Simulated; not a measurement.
## TlI: energy along a strain

TlI, Cmcm, a = 4.582 Å, b = 12.920 Å, c = 5.251 Å (as given, not relaxed at this level: -0.1 GPa, forces to 0.02 eV/Å). The structure is a COD entry; whether it is the stable form wasn't checked. The program: PBE+D3(BJ), PAW, 420 eV, Γ-centred 6×6×6 mesh on 4 atoms, Gaussian smearing 0.05 eV; no spin polarisation. Cell vectors (Å): 2.291 -6.460 0.000; 2.291 6.460 0.000; 0.000 0.000 5.251. The cell is strained by x per cent times the pattern (0 1 0 0 0 0) in the order xx yy zz yz xz xy (engineering shears), with fractional coordinates held. y is the free energy over the start, V0 = 38.857 Å³/atom.

| x (%) | y (meV/atom) |
| --- | --- |
| -2.00 | ? |
| -1.00 | 0.19 |
| 0.00 | 0.00 |
| 0.50 | 0.26 |
| 1.50 | 1.39 |
| 2.00 | 2.24 |

Question: Fit y = c1 x + c2 x² + c3 x³ to the other rows, get the stiffness along the pattern, and predict the missing energy.

Answer: Least squares on the rows shown. y = 0.2895 x + 0.4578 x² − 0.02136 x³. The clamped-ion stiffness p·C·p = 2 × 4.578 eV × 160.2 / 38.857 Å³ = 38 GPa, which is C22 in these axes (second derivative at the start, which stands under stress). At x = -2.00 the fit asked for gives 1.42 meV/atom. The run gave 1.42 meV/atom, the same to the digits shown. The form still works here, 33 % of the fitted range beyond its end.

Spin–orbit coupling is left out, which can shift energies with elements as heavy as these.

Cost: 6 of the runs behind this (PBE+D3(BJ) single point; inputs of 4 atoms) took 7 to 7.9 s of wall time each (median 7.5 s), on one thread (processor not recorded). Launch command: `dft run input.yaml --threads 1 --pin off --max-ram 1228MiB --backend cpu --events-out ev --progress --plain --runs-dir out`. The program was a development build.
